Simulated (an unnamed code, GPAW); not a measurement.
Given: the input of a run of the unnamed code on Cu3Pd.

File input.yaml:

```yaml
crystal:
  lattice:
    - [3.697, 0.0, 0.0]
    - [0.0, 3.697, 0.0]
    - [0.0, 0.0, 3.659]
  atoms:
    - { symbol: Pd, position: [0.0, 0.0, 0.0] }
    - { symbol: Cu, position: [0.5, 0.5, 0.0] }
    - { symbol: Cu, position: [0.5, 0.0, 0.5] }
    - { symbol: Cu, position: [0.0, 0.5, 0.5] }
kpoints:
  mp_grid: { grid: [7, 7, 7] }
scf:
  occupations: { method: fermi_dirac, width: 0.05 }
hamiltonian:
  xc: pbesol
  pseudopotentials: { kind: all_electron, lapw: { basis_error: 0.001 } }
output:
  forces: true
  stress: true
  eigenvalues: true
  populations: true
```

Potentials or basis: all-electron LAPW, scalar-relativistic.

Launch:

```console
$ dft run input.yaml --threads 2 --pin off --max-ram 8192MiB --backend cpu --events-out ev --progress --plain --runs-dir out
```

Problem. What does the same run look like in GPAW 26.7.0 (ASE script)? Potentials or basis there: PAW data sets generated for this functional, cutoff 600 eV.

Solution. As run (cutoffs and basis follow the program's own potentials, and thresholds, step limits or extra output files can differ):

run.py

```python
from ase import Atoms
from ase.dft.bandgap import bandgap
from ase.io import write
from ase.units import GPa
from gpaw import GPAW, PW, setup_paths

setup_paths.insert(0, '.')

atoms = Atoms(['Pd', 'Cu', 'Cu', 'Cu'],
              cell=[[3.697, 0.0, 0.0],
                    [0.0, 3.697, 0.0],
                    [0.0, 0.0, 3.659]],
              scaled_positions=[[0.0, 0.0, 0.0],
                                [0.5, 0.5, 0.0],
                                [0.5, 0.0, 0.5],
                                [0.0, 0.5, 0.5]],
              pbc=True)

calc = GPAW(mode=PW(600),
            xc='PBEsol',
            kpts={'size': (7, 7, 7), 'gamma': True},
            occupations={'name': 'fermi-dirac', 'width': 0.05},
            nbands=45,
            convergence={'density': 1e-05, 'energy': 1e-05},
            maxiter=150,
            txt='gpaw.txt')
atoms.calc = calc
energy = atoms.get_potential_energy()
forces = atoms.get_forces()
stress = atoms.get_stress()
calc.write('gs.gpw')
write('result.traj', atoms)
print(f'Energy: {energy:.6f} eV')
print('Forces (eV/A):')
print(forces.round(4))
print('Stress (GPa):', (stress / GPa).round(3))
print('Fermi level:', round(calc.get_fermi_level(), 4), 'eV')
print(f'Gap: {bandgap(calc)[0]:.4f} eV, direct: {bandgap(calc, direct=True)[0]:.4f} eV')
```

Potentials or basis: PAW data sets generated in the run's folder for this functional, pw.

The run is started by

```bash
$ gpaw-setup -f PBEsol Cu Pd
$ OMP_NUM_THREADS=1 python run.py
```

Both were run:

|  | unnamed code | GPAW |
| --- | --- | --- |
| Pressure | -3.9 GPa | -2.5 GPa |

Where the unnamed code's input types no cutoff or centring, it takes its own default and a Γ-centred mesh.

Pressure is positive in compression.

Wall times with 4 atoms in the input: PBEsol single point in the unnamed code, 12 s on 2 threads of AMD EPYC 9R45 (Zen 5). The hosts were shared, so the times are rough. The unnamed code was a development build.
